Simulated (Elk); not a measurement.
# Momentum density of ScCd (Pm-3m)

```
Sc Cd
1.0
     3.52626    0.00000    0.00000
     0.00000    3.52626    0.00000
     0.00000    0.00000    3.52626
Sc Cd
1 1
Direct
  0.50000 0.50000 0.50000
  0.00000 0.00000 0.00000
```

Unless marked otherwise, the numbers come from PBEsol, all-electron APW+lo in Elk 11.2.3 with local patches, scalar-relativistic. k mesh 8×8×8, Fermi-Dirac smearing of 0.054 eV, RKmax 7.5. Cell and positions are as listed in the database, not relaxed. The structure is one entry of a database and needn't be the stable phase.

The momentum density of the 29 electrons in bands (cores left out) is summed up to 8 bohr⁻¹ and integrated over planes: J(p) = ∬ ρ(p) d²p⊥, in electrons a cell per bohr⁻¹, impulse approximation, no correlation correction.

Task: What are the directional profiles (Cartesian directions)?

Result: 

| p (bohr⁻¹) | J[100] | J[110] | J[111] |
| --- | --- | --- | --- |
| 0.00 | 10.143 | 10.220 | 10.281 |
| 0.25 | 9.883 | 9.799 | 9.768 |
| 0.50 | 8.523 | 8.441 | 8.550 |
| 0.75 | 6.726 | 6.681 | 6.591 |
| 1.00 | 5.400 | 5.496 | 5.552 |
| 1.25 | 4.619 | 4.575 | 4.625 |
| 1.50 | 3.692 | 3.687 | 3.662 |
| 1.75 | 2.826 | 2.842 | 2.777 |
| 2.00 | 2.153 | 2.197 | 2.179 |
| 2.25 | 1.652 | 1.628 | 1.670 |
| 2.50 | 1.201 | 1.181 | 1.212 |
| 2.75 | 0.833 | 0.861 | 0.834 |
| 3.00 | 0.612 | 0.608 | 0.600 |
| 3.25 | 0.448 | 0.443 | 0.450 |
| 3.50 | 0.323 | 0.319 | 0.323 |
| 3.75 | 0.226 | 0.231 | 0.231 |
| 4.00 | 0.179 | 0.177 | 0.171 |

Task: How many electrons have |p| along the first direction under 4 bohr⁻¹?

Result: Twice the area under J[100] is 27.14 (the cutoff trims the planes, and the coarse grid in p adds an error of a per cent or so) of 29; the rest lies at higher momentum, in the tails that orthogonality to the cores and any tightly bound shells give, or beyond the cutoff.

Caveats: this read-out of Elk was held against a second program or published values on a few crystals only; momentum cutoff trims the tails of tight shells; anisotropy of a metal carries mesh noise.

The Elk run behind this (2 atoms in its input, one SCF iteration) took 68 s (wall time) on one thread of Arm Neoverse V1. The command was `OMP_NUM_THREADS=1 elk`. The host was shared with other jobs.
